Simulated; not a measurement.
**The polar optical mode of CsH at 41 GPa, worked through**

The calculation used an electronic-structure code, DFT PBE, scalar-relativistic, plane waves, PAW. Settings: 420 eV plane-wave cutoff, Γ-centred 6×6×6 mesh, fixed occupations. No spin polarisation. Phonons by linear response, acoustic sum rule imposed.

The cell, relaxed at 41 GPa:
```cif
data_structure
_symmetry_space_group_name_H-M 'Pm-3m'
_symmetry_Int_Tables_number 221
_cell_length_a 3.0621
_cell_length_b 3.0621
_cell_length_c 3.0621
_cell_angle_alpha 90.000
_cell_angle_beta 90.000
_cell_angle_gamma 90.000
_cell_volume 28.71
loop_
_atom_site_label
_atom_site_type_symbol
_atom_site_symmetry_multiplicity
_atom_site_Wyckoff_symbol
_atom_site_fract_x
_atom_site_fract_y
_atom_site_fract_z
_atom_site_occupancy
Cs1 Cs 1 a 0.00000 0.00000 0.00000 1
H1 H 1 b 0.50000 0.50000 0.50000 1
```

Spin–orbit coupling is left out, which matters for heavy elements. Other phases may be more stable at this pressure. The run warned that the force constants aren't converged on this k mesh, so the frequencies and all that is formed from them are rough. The bands were filled as in an insulator; under compression the gap may have closed between mesh points.

Linear response gives ν_TO = 915.9 cm⁻¹, Born charges ±1.236 e (positive on Cs) and ε∞ = 6.148. The primitive cell holds 28.713 Å³, and the masses are 132.905 and 1.008 amu.

Question: Find ν_LO and the static dielectric constant.

Answer: The long-wave field adds a restoring force: ω_LO² − ω_TO² = Z*²e²/(ε_vac ε∞ μV). In these units ν_LO² − ν_TO² = 4.92064×10⁷ Z*²/(μ V ε∞) cm⁻², with μ = m₁m₂/(m₁ + m₂) = 1.000 amu: 425501 cm⁻². So ν_LO = √(915.9² + 425501) = 1124.4 cm⁻¹, and the run gives 1124.4. Lyddane–Sachs–Teller then gives ε0 = ε∞ (ν_LO/ν_TO)² = 9.27, against 9.27 in the run (it forms both from the same three quantities, so the match checks the arithmetic only). Between ν_TO and ν_LO the dielectric function is negative and an undamped crystal reflects fully: a reststrahlen band from 8.9 to 10.9 μm.

Question: What do the Clausius–Mossotti polarisability and the Szigeti charge come to?

Answer: With the Lorentz local field, α = (3V/4π)(ε∞ − 1)/(ε∞ + 2) = 4.33 Å³ for the pair, and e_S = 3Z*/(ε∞ + 2) = 0.45 e. The Born charge includes the electrons' response to the dipole's own local field, and e_S takes that enhancement out. The Lorentz field assumes point-like polarisable ions, a poor picture once ε∞ is this large, since the electron clouds then overlap or are shared, so both numbers are formal here.

Question: How strongly does a slow electron couple to the LO mode?

Answer: For one isotropic parabolic band, Fröhlich's constant is α_F = (1/ε∞ − 1/ε0) √(m* Ry/ħω_LO), with Ry = 13.606 eV, ħω_LO = 139.4 meV and m* in free-electron masses: α_F = 0.0547 × 9.88 × √m* = 0.54 √m*. The band mass isn't part of this run; for m* = 0.1, 0.3 and 1 it gives 0.17, 0.30, 0.54. In weak coupling the polaron lies α_F ħω_LO below the band edge (41 meV at m* = 0.3) with a mass m*(1 + α_F/6); past α_F of about 5 or 6 that expansion fails. A semilocal functional's ε∞ tends to be too large, which taken alone lowers α_F.

This CsCl-type form isn't the usual stable structure of the compound at low pressure.

The PBE phonon run behind this took 12 s (wall time) on one thread (processor not recorded). The program was a development build.
